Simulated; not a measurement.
## TiSe: all-electron results

```
Ti Se
1.0
     3.55900    0.00000    0.00000
    -1.77950    3.08218    0.00000
     0.00000    0.00000    6.22000
Ti Se
2 2
Direct
  0.00000 0.00000 0.00000
  0.00000 0.00000 0.50000
  0.33333 0.66667 0.25000
  0.66667 0.33333 0.75000
```

Atom numbers follow the list: Ti1, Ti2, Se3, Se4.

The geometry is COD entry 9008919, unchecked; take it as a test cell.

Methods: DFT, PBEsol, all-electron LAPW, scalar-relativistic; DFT, PBEsol, PAW with the program's default frozen-core files, scalar-relativistic.

For LAPW: a Γ-centred 11×11×6 k mesh, Fermi–Dirac smearing of 0.05 eV, basis error target 0.5 meV/atom, no spin polarisation. PAW takes a cutoff of 420 eV at this cell (files made with PBE, cores remade for this functional). The runs share mesh, smearing and spin set-up. Values come from LAPW unless marked.

```json
{"Stress xx, yy, zz (compression positive)": "-3.83, -3.83, 5.63 GPa", "Band gap": "none: bands cross the Fermi level, a metal", "Löwdin charges (with 0.32 e of the cell spilling out of the atomic basis, so their sizes and signs hang on that basis)": "Ti1 0.41, Se3 -0.25 e", "Pressure at this cell": "-6.8 kbar", "Volume per atom": "115.1 bohr³"}
```

Task: Predict this quantity. Bader charges (from the PAW run).

Result: Ti1 +1.27, Se3 -1.27 e.

Task: Give the computed value. Density of states at the Fermi level (0.2 eV bin).

Result: 3.88 states/eV per cell.

Cost: of two timed runs behind this (inputs of 4 atoms), the shorter took 42 s of wall time and the longer 1.7 min, on one thread of Arm Neoverse V1. Launch command: `dft run input.yaml --threads 1 --pin off --max-ram 4096MiB --backend cpu --events-out ev --progress --plain --runs-dir out`. The hosts were shared with other jobs. The program was a development build.
